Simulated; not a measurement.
# BAs: LAPW beside PAW, part 1 of 2

Aim: solve BAs at one geometry with full-potential LAPW, frozen-core PAW and datasets made for this crystal, and see where they agree.

Method: DFT LDA, scalar-relativistic.

**The experiment to reproduce.**

“Basic Physical Properties of Cubic Boron Arsenide”, 2019, arxiv:1911.11281 reports, for a bulk crystal of BAs at 300 K: band gap 1.82 eV (indirect).

The runs below are set against these values where they give the same quantity.

## 1. The starting structure

The structure is cubic, space group F-43m (No. 216). Conventional cell: a = 4.777 Å, b = 4.777 Å, c = 4.777 Å, α = 90.00°, β = 90.00°, γ = 90.00°. B (site symmetry -43m) is surrounded by 4 As at 2.07 Å. As (site symmetry -43m) is surrounded by 4 B at 2.07 Å.

Structure file:

```cif
data_structure
_symmetry_space_group_name_H-M 'F-43m'
_symmetry_Int_Tables_number 216
_cell_length_a 4.7770
_cell_length_b 4.7770
_cell_length_c 4.7770
_cell_angle_alpha 90.000
_cell_angle_beta 90.000
_cell_angle_gamma 90.000
_cell_volume 109.01
loop_
_atom_site_label
_atom_site_type_symbol
_atom_site_symmetry_multiplicity
_atom_site_Wyckoff_symbol
_atom_site_fract_x
_atom_site_fract_y
_atom_site_fract_z
_atom_site_occupancy
B1 B 4 a 0.00000 0.00000 0.00000 1
As1 As 4 c 0.25000 0.25000 0.25000 1
```

The file gives the conventional cell by its symmetry; the runs use the cell typed in the input.

The structure is an experimental refinement, used without relaxation.

Atoms are numbered in the order of the input: B1, As2.

## 2. Full-potential LAPW

Input file input.yaml:

```yaml
crystal:
  lattice:
    - [0.0, 2.3885, 2.3885]
    - [2.3885, 0.0, 2.3885]
    - [2.3885, 2.3885, 0.0]
  atoms:
    - { symbol: B, position: [0.0, 0.0, 0.0] }
    - { symbol: As, position: [0.75, 0.75, 0.75] }
kpoints:
  mp_grid: { grid: [13, 13, 13] }
  band_path:
    path:
      - [0.0, 0.0, 0.0]
      - [-0.5, -0.5, 0.0]
      - [-0.375, -0.375, 0.25]
      - [-0.375, 0.0, 0.375]
      - [0.0, 0.0, 0.0]
      - [0.0, 0.0, 0.5]
      - [-0.5, -0.25, 0.25]
      - [-0.5, -0.5, 0.0]
    npoints: 14
scf:
  occupations: { method: fermi_dirac, width: 0.05 }
hamiltonian:
  xc: lda
  pseudopotentials: { kind: all_electron, lapw: { basis_error: 0.0005 } }
output:
  forces: true
  stress: true
  eigenvalues: true
  populations: true
  dos: { projected: true, de: 0.2, e_range: [-14, 8] }
```

Run with:

```sh
$ dft run input.yaml --threads 1 --pin off --max-ram 3072MiB --backend cpu --events-out ev --progress --plain --runs-dir out
```

Standard output:

```text
B: projections on atomic orbitals take those of the free atom 1s2 2s2 2p1, of charge +0.00 (hamiltonian.pseudopotentials.projection_atoms)
As: projections on atomic orbitals take those of the free atom 1s2 2s2 2p6 3s2 3p6 3d10 4s2 4p3, of charge +0.00 (hamiltonian.pseudopotentials.projection_atoms)
LAPW: plane waves up to 9.522 Å⁻¹, error target 5.0e-4 eV per atom; small_component_spin mean_spin; B in spheres of 0.858 Å, 5 of its electrons in bands, Dirac shells []; As in spheres of 1.210 Å, 23 of its electrons in bands, Dirac shells []
Engine: dft
Pseudopotentials: kind: all_electron
Pseudopotential: B, LAPW, valence charge 5, Koelling and Harmon's equation, gaussian nucleus
Pseudopotential: As, LAPW, valence charge 23, Koelling and Harmon's equation, gaussian nucleus
Functional definition: SPW92
  exchange = slater_x
  correlation = pw_c
Crystal: 2 atoms, lattice volume = 27.252 Å³
Basis set: ecut = 345.46445116921575 eV, 411 PW (Γ), exchange–correlation at level 2
Bands: 18, of which v1, the nominal top of the filled ones, is band 14 counted from 1 (13 counted from 0)
Symmetry: 24 space group operations
Space group: F-43m (ITA 216), of the structure as read, at distance tolerance 3.0e-5 Å
k-points: 84 of 2197 (time reversal used)
Non-local potential: B, projectors of the file, none
Non-local potential: As, projectors of the file, none
Initial density: superposition of atomic densities (chi_scale 0.1, normalization cell, long waves kept (reshape's long-wave potential 0.00 eV rms))
Initial wavefunctions: plane waves of lowest kinetic energy (no species holds an atomic orbital)
Functional: x = slater, c = lda
iter 1 solved again at ethr=6.68e-3 eV; its pass at ethr=1.00e-1 eV (dr2=1.87e0 eV) is discarded
SCF iter   1: F=—  HF=-62112.436822 eV  |F-HF|=—  |Δ(HF+E_count)|=         —  Δρ=7.21e-2  dr2=1.87e0  ethr=6.68e-3  ⟨swp⟩=2.0  Hψ=10075  notcnv=0
preconditioner: auto → none  [insulator: Δε(μ)=1.778 eV  Ē_g=12.405 eV  σ=0.050 eV  W_gap=1.00  n_scr=14 (ndim 8)  ℏωp=20.1 eV  f_vac=0.000  D(μ)=0.00/eV (n_scr^D=0)  ε∞_Penn≈3.6]
iter 2 solved again at ethr=5.49e-4 eV; its pass at ethr=6.68e-3 eV (dr2=1.54e-1 eV) is discarded
SCF iter   2: F=—  HF=-62111.796778 eV  |F-HF|=—  |Δ(HF+E_count)|=   6.40e-1  Δρ=2.40e-2  dr2=1.54e-1  ethr=5.49e-4  ⟨swp⟩=2.0  Hψ=7884  notcnv=0
SCF iter   3: F=—  HF=-62111.743987 eV  |F-HF|=—  |Δ(HF+E_count)|=   5.28e-2  Δρ=9.79e-3  dr2=2.10e-2  ethr=5.49e-4  ⟨swp⟩=2.0  Hψ=4285  notcnv=0
SCF iter   4: F=—  HF=-62111.738102 eV  |F-HF|=—  |Δ(HF+E_count)|=         —  Δρ=2.52e-3  dr2=1.37e-3  ethr=7.51e-5  ⟨swp⟩=2.0  Hψ=4103  notcnv=0
the basis was enlarged: its passes take 161.3 KiB over the memory plan, 1 of 1 planned eigensolver slots
SCF iter   5: F=—  HF=-62111.737199 eV  |F-HF|=—  |Δ(HF+E_count)|=   9.03e-4  Δρ=4.99e-4  dr2=3.33e-5  ethr=4.91e-6  ⟨swp⟩=2.5  Hψ=4013  notcnv=0
SCF iter   6: F=—  HF=-62111.737198 eV  |F-HF|=—  |Δ(HF+E_count)|=   1.01e-6  Δρ=6.45e-5  dr2=7.33e-7  ethr=1.19e-7  ⟨swp⟩=2.0  Hψ=3948  notcnv=0
SCF iter   7: F=-62111.737198 eV  HF=-62111.737198 eV  |F-HF|=2.98e-10  |Δ(HF+E_count)|=   8.12e-8  Δρ=2.84e-6  dr2=1.12e-9  ethr=2.62e-9  ⟨swp⟩=2.0  Hψ=3948  notcnv=0
SCF 1 converged in 7 iterations: F = -62111.737198 eV  dr2 = 1.12e-9
NSCF: frozen V_eff on 99 k-points
SCF converged after 7 iterations
Free energy (F): -62111.737198 eV
Harris-Foulkes:  -62111.737198 eV  (|F-HF|=2.98e-10)
Internal energy: -62111.737198 eV  (E = F + TS)
E sigma→0 (E₀):  -62111.737198 eV
Entropy (-TS):   -0.000000 eV (-0.000 meV/atom)
Fermi energy:    11.997437 eV
--- Per-component energies (eV) ---
  E_band       = -1572.497554
  E_kinetic    = 63452.547800
  E_xc         = -2303.095350
  E_electrostatic = -123261.189648  (all electrons and nuclei)
  E_smearing   = -0.000000  (= −TS)
  E_closure    = 0.000000  (closes the sum)
  E_atoms      = -62098.797274  (free atoms, spherical and without spin; not in F)
  Σ components = -62111.737198   (vs F -62111.737198, Δ=0.00e0)
  Basis errors (estimates in eV, not in F): energy 2.7e-4 per atom: plane waves 2.5e-4 (1.5e-4 summed), levels above the bands 1.1e-79, relativity 3.5e-9, radial functions 1.1e-5, core shells 1.3e-10; eigenvalues (radial functions only) 1.3e-6; not estimated: angular momenta, meshes, grids; target (lapw.basis_error) 5.0e-4; muffin-tin radii B 0.858 Å, As 1.210 Å
--- Forces (eV/Å), atoms counted from 1 ---
  atom   1  B     -0.00000000     0.00000000     0.00000000
  atom   2  As     0.00000000    -0.00000000     0.00000000
  max |Σ_I F_I| component: 2.31e-17 eV/Å
--- Stress (GPa, compression-positive) ---
       -3.922939      -0.000000      -0.000000
       -0.000000      -3.922939       0.000000
       -0.000000       0.000000      -3.922939
  P = ⅓ Tr σ = -3.9229 GPa (-39.229 kbar)
--- Band table (eV; the first three rows and the last of 84) ---
  k-point 0: bands = ["-172.9355", "-160.1666", "-116.8532", "-116.8532", "-116.8532", "-24.4396", "-24.4396", "-24.4396", "-24.4161", "-24.4161", "-3.9425", "11.4459", "11.4459", "11.4459", "14.7008", "14.7008", "14.7008", "16.0954"]
  k-point 1: bands = ["-172.9355", "-160.1666", "-116.8532", "-116.8532", "-116.8532", "-24.4394", "-24.4392", "-24.4392", "-24.4161", "-24.4161", "-3.8457", "10.5417", "11.2572", "11.2572", "14.8317", "14.9487", "14.9487", "16.6395"]
  k-point 2: bands = ["-172.9355", "-160.1666", "-116.8533", "-116.8532", "-116.8532", "-24.4389", "-24.4380", "-24.4380", "-24.4160", "-24.4160", "-3.5579", "8.8075", "10.8421", "10.8421", "14.7417", "15.4903", "15.4903", "17.8372"]
  k-point 83: bands = ["-172.9355", "-160.1666", "-116.8533", "-116.8533", "-116.8533", "-24.4364", "-24.4322", "-24.4243", "-24.4188", "-24.4130", "0.2434", "3.5617", "5.8386", "6.5306", "16.4182", "17.1013", "17.9238", "19.2758"]
--- Löwdin populations: 2 sites ---
  site symbol       q [e]
     0      B      5.5769
     1     As     32.3860
  spilling = 0.000976 (of n_electrons = 38.000000)
```

It took 20 s on 1 thread of Intel Xeon Platinum 8488C (Sapphire Rapids), shared host; peak memory 0.38 GiB.

This run gives: pressure -3.92 GPa; gap 1.13 eV, indirect from Γ to Γ–X.

At the corners of the path (eV, zero at the valence-band top):

```csv
point,band 11,band 12,band 13,band 14,band 15,band 16,band 17
Γ,-15.39,0.00,0.00,0.00,3.25,3.25,3.25
X,-11.28,-8.41,-4.07,-4.07,1.34,1.43,11.25
U,-11.31,-8.03,-5.96,-3.47,2.00,5.48,9.16
K,-11.31,-8.03,-5.96,-3.47,2.00,5.48,9.16
Γ,-15.39,0.00,0.00,0.00,3.25,3.25,3.25
L,-12.54,-8.74,-1.81,-1.81,2.68,4.77,4.77
W,-11.12,-7.92,-5.49,-5.20,5.20,5.86,6.71
X,-11.28,-8.41,-4.07,-4.07,1.34,1.43,11.25
```

States per cell in windows of 1 eV (zero at the valence-band top; grid of 0.20 eV, so sharp peaks spill over the borders):

```csv
from,to,total,As 4p,B 2p,B 2s,As 4s
-10,-9,0.00,0.00,0.00,0.00,0.00
-9,-8,0.41,0.21,0.06,0.12,0.01
-8,-7,0.84,0.41,0.12,0.25,0.05
-7,-6,0.31,0.14,0.06,0.06,0.04
-6,-5,0.77,0.39,0.28,0.06,0.03
-5,-4,0.94,0.47,0.38,0.06,0.03
-4,-3,1.11,0.55,0.49,0.04,0.02
-3,-2,0.98,0.48,0.46,0.02,0.01
-2,-1,0.52,0.24,0.25,0.01,0.00
-1,0,0.14,0.06,0.07,0.00,0.00
0,1,0.00,0.00,0.00,0.00,0.00
1,2,0.21,0.04,0.07,0.04,0.03
2,3,0.68,0.15,0.25,0.10,0.08
3,4,1.32,0.26,0.52,0.18,0.18
4,5,1.05,0.36,0.34,0.11,0.07
5,6,1.19,0.37,0.39,0.12,0.09
```

(Continued in part 2 of 2.)
